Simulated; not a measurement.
Structure: Al2CdS4 (I-4) from a database of computed structures, at its r2SCAN minimum. Space group I-4 (No. 82), tetragonal; a = 5.596 Å, c = 10.169 Å in the conventional setting, 22.75 Å³ an atom. Around Al lie 4 S at 2.26 Å; around Cd lie 4 S at 2.55 Å; around S lie 2 Al at 2.26 Å and 1 Cd at 2.55 Å.

3 runs of the program on this cell differ in the functional (and in the settings that go with it). Levels are in eV from each run's valence top; v1 is the last filled band, c1 the first empty one.

Run A, mean stress 0.0 GPa (compression positive):

| point | v4 | v3 | v2 | v1 | c1 | c2 |
| --- | --- | --- | --- | --- | --- | --- |
| Γ | -1.24 | -0.10 | -0.10 | -0.06 | 4.63 | 5.25 |
| X | -0.66 | -0.34 | -0.27 | -0.02 | 5.37 | 6.60 |
| P | -0.70 | -0.53 | -0.35 | -0.17 | 5.69 | 6.62 |
| N | -0.96 | -0.86 | -0.46 | -0.13 | 6.50 | 7.08 |

Run B, mean stress -2.6 GPa (compression positive):

| point | v4 | v3 | v2 | v1 | c1 | c2 |
| --- | --- | --- | --- | --- | --- | --- |
| Γ | -1.21 | -0.12 | -0.12 | -0.08 | 2.55 | 3.35 |
| X | -0.67 | -0.30 | -0.27 | -0.01 | 3.24 | 4.52 |
| P | -0.70 | -0.54 | -0.31 | -0.14 | 3.53 | 4.54 |
| N | -0.92 | -0.82 | -0.48 | -0.11 | 4.38 | 4.97 |

Run C, mean stress +0.3 GPa (compression positive):

| point | v4 | v3 | v2 | v1 | c1 | c2 |
| --- | --- | --- | --- | --- | --- | --- |
| Γ | -1.23 | -0.11 | -0.11 | -0.06 | 4.25 | 4.90 |
| X | -0.66 | -0.33 | -0.27 | -0.02 | 4.97 | 6.21 |
| P | -0.69 | -0.53 | -0.34 | -0.16 | 5.29 | 6.23 |
| N | -0.95 | -0.85 | -0.46 | -0.12 | 6.10 | 6.68 |

Q: Match the runs to LDA, DDH-PBE0, PBE0.

A: A is PBE0, B is LDA, C is DDH-PBE0. In order of the gap: LDA 2.55, DDH-PBE0 4.25, PBE0 4.63 eV.

No spin polarisation and no zero-point or thermal motion.

Spin-orbit coupling is left out.

The program warns that its thresholds are loose for a hybrid's stress.

The meshes of the hybrids are coarse, so their gaps aren't converged to the digits shown.

Cost: 7 timed runs behind this (inputs of 7 atoms) took 12 s to 3.4 min of wall time each (median 82 s), on 2 threads of AMD EPYC 7R13 (Zen 3), plus one NVIDIA H100 GPU for 2 of the runs. Of these: LDA single point, 12 s on 2 threads; PBE band structure, 20 s on 2 threads; PBE relaxation, 35 s on 2 threads; r2SCAN relaxation, 82 s on 2 threads; PBE0 single point, 2.3 min on one NVIDIA H100 GPU, with 2 threads. The times give a sense of scale, and aren't a controlled comparison. The hosts were shared, and the program was a development build.
